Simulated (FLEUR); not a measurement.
# AlPt (Pm-3m) in FLEUR: notebook, part 2 of 2

FLEUR MaX-R8.1 (later development tree). Earlier steps stand in the parts before.

### 3 Equation of state, SCAN, 13.89 Å³/atom (volume scaled by 0.94)

Changes to inp.xml since step 2:

```diff
@@ -6,3 +6,3 @@
    <calculationSetup>
-      <cutoffs Kmax="5.16" Gmax="16.0" GmaxXC="16.0" numbands="0"/>
+      <cutoffs Kmax="5.33" Gmax="16.5" GmaxXC="16.5" numbands="0"/>
       <scfLoop itmax="80" minDistance="0.0001" maxIterBroyd="30" imix="Anderson" alpha="0.05" precondParam="0.0" spinf="2.0" sdNocoIR="T"/>
@@ -27,3 +27,3 @@
       <xi:include xmlns:xi="http://www.w3.org/2001/XInclude" href="sym.xml"> </xi:include>
-      <bulkLattice scale="1.0">
+      <bulkLattice scale="0.9795861087">
          <bravaisMatrix>
@@ -37,3 +37,3 @@
       <species name="Platinum (Pt)" element="Pt" atomicNumber="78">
-         <mtSphere radius="2.62" gridPoints="879" logIncrement="0.015"/>
+         <mtSphere radius="2.53" gridPoints="879" logIncrement="0.015"/>
          <atomicCutoffs lmax="10" lnonsphr="10"/>
@@ -54,3 +54,3 @@
       <species name="Aluminum (Al)" element="Al" atomicNumber="13">
-         <mtSphere radius="1.9" gridPoints="629" logIncrement="0.018"/>
+         <mtSphere radius="1.84" gridPoints="629" logIncrement="0.018"/>
          <atomicCutoffs lmax="8" lnonsphr="8"/>
```

Potentials or basis: all-electron, FLAPW.

On the command line:

```bash
$ inpgen -f crystal.txt -profile fastHighL
$ # inp.xml edited to the form shown
$ fleur_MPI
```

Wall time 57 s (1 thread of Intel Xeon Platinum 8488C (Sapphire Rapids), shared host); peak memory 0.09 GiB.

The run converged. Its results:

```yaml
Free_energy: -508551.9580 eV
Band_gap_on_the_k_mesh: none (metal or under the smearing width)
Valence_electrons_inside_the_program's_atomic_spheres: Pt 16.87; Al 8.61 (radii Pt 2.53, Al 1.84 bohr)
```

Caveat: the meta-GGA is that of a development version, with a GGA for the radial functions and cores and without core tails.

### 4 Equation of state, SCAN, 14.18 Å³/atom (volume scaled by 0.96)

Changes to inp.xml since step 3:

```diff
@@ -27,3 +27,3 @@
       <xi:include xmlns:xi="http://www.w3.org/2001/XInclude" href="sym.xml"> </xi:include>
-      <bulkLattice scale="0.9795861087">
+      <bulkLattice scale="0.9864848297">
          <bravaisMatrix>
```

On the command line:

```bash
$ inpgen -f crystal.txt -profile fastHighL
$ # inp.xml edited to the form shown
$ fleur_MPI
```

It took 64 s on 1 thread of Intel Xeon Platinum 8488C (Sapphire Rapids), shared host; peak memory 0.09 GiB.

Results (log left out):

```yaml
Free_energy: -508551.9598 eV
Band_gap_on_the_k_mesh: none (metal or under the smearing width)
Valence_electrons_inside_the_program's_atomic_spheres: Pt 16.83; Al 8.60 (radii Pt 2.53, Al 1.84 bohr)
```

Caveat: the meta-GGA is that of a development version, with a GGA for the radial functions and cores and without core tails.

### 5 Equation of state, SCAN, 14.77 Å³/atom

Changes to inp.xml since step 4:

```diff
@@ -27,3 +27,3 @@
       <xi:include xmlns:xi="http://www.w3.org/2001/XInclude" href="sym.xml"> </xi:include>
-      <bulkLattice scale="0.9864848297">
+      <bulkLattice scale="1.0000000000">
          <bravaisMatrix>
```

On the command line:

```bash
$ inpgen -f crystal.txt -profile fastHighL
$ # inp.xml edited to the form shown
$ fleur_MPI
```

Run time: 66 s. Hardware: 1 thread of Intel Xeon Platinum 8488C (Sapphire Rapids), shared host; peak memory 0.09 GiB.

The run converged. Its results:

```yaml
Free_energy: -508551.9166 eV
Band_gap_on_the_k_mesh: none (metal or under the smearing width)
Valence_electrons_inside_the_program's_atomic_spheres: Pt 16.77; Al 8.57 (radii Pt 2.53, Al 1.84 bohr)
```

Caveat: the meta-GGA is that of a development version, with a GGA for the radial functions and cores and without core tails.

### 6 Equation of state, SCAN, 15.36 Å³/atom (volume scaled by 1.04)

Changes to inp.xml since step 5:

```diff
@@ -27,3 +27,3 @@
       <xi:include xmlns:xi="http://www.w3.org/2001/XInclude" href="sym.xml"> </xi:include>
-      <bulkLattice scale="1.0000000000">
+      <bulkLattice scale="1.0131594038">
          <bravaisMatrix>
```

Potentials or basis: all-electron, FLAPW.

On the command line:

```bash
$ inpgen -f crystal.txt -profile fastHighL
$ # inp.xml edited to the form shown
$ fleur_MPI
```

Run time: 69 s. Hardware: 1 thread of Intel Xeon Platinum 8488C (Sapphire Rapids), shared host; peak memory 0.09 GiB.

It converged, with:

| Property | Result |
| --- | --- |
| Free energy | -508551.8219 eV |
| Band gap on the k mesh | none (metal or under the smearing width) |
| Valence electrons inside the program's atomic spheres | Pt 16.71; Al 8.55 (radii Pt 2.53, Al 1.84 bohr) |

Caveat: the meta-GGA is that of a development version, with a GGA for the radial functions and cores and without core tails.

### 7 Equation of state, SCAN, 15.66 Å³/atom (volume scaled by 1.06)

Changes to inp.xml since step 6:

```diff
@@ -27,3 +27,3 @@
       <xi:include xmlns:xi="http://www.w3.org/2001/XInclude" href="sym.xml"> </xi:include>
-      <bulkLattice scale="1.0131594038">
+      <bulkLattice scale="1.0196128224">
          <bravaisMatrix>
```

On the command line:

```bash
$ inpgen -f crystal.txt -profile fastHighL
$ # inp.xml edited to the form shown
$ fleur_MPI
```

Run time: 70 s. Hardware: 1 thread of Intel Xeon Platinum 8488C (Sapphire Rapids), shared host; peak memory 0.1 GiB.

It converged, with:

```
Free energy                                           : -508551.7589 eV
Band gap on the k mesh                                : none (metal or under the smearing width)
Valence electrons inside the program's atomic spheres : Pt 16.68; Al 8.54 (radii Pt 2.53, Al 1.84 bohr)
```

Caveat: the meta-GGA is that of a development version, with a GGA for the radial functions and cores and without core tails.

### 8 Equation of state, SCAN

This step only gathers the single runs of the series.

Results:

| Property | Result |
| --- | --- |
| Equilibrium volume | 14.07 Å³/atom |
| Bulk modulus | 220 GPa |

Energy against volume, from the lowest point:
| volume (Å³/atom) | energy (meV/atom) |
| --- | --- |
| 13.888 | 0.89 |
| 14.183 | 0.00 |
| 14.774 | 21.62 |
| 15.365 | 68.96 |
| 15.660 | 100.44 |

Caveat: the meta-GGA is that of a development version, with a GGA for the radial functions and cores and without core tails. Spin-orbit coupling is left out, which matters for the levels of Pt.
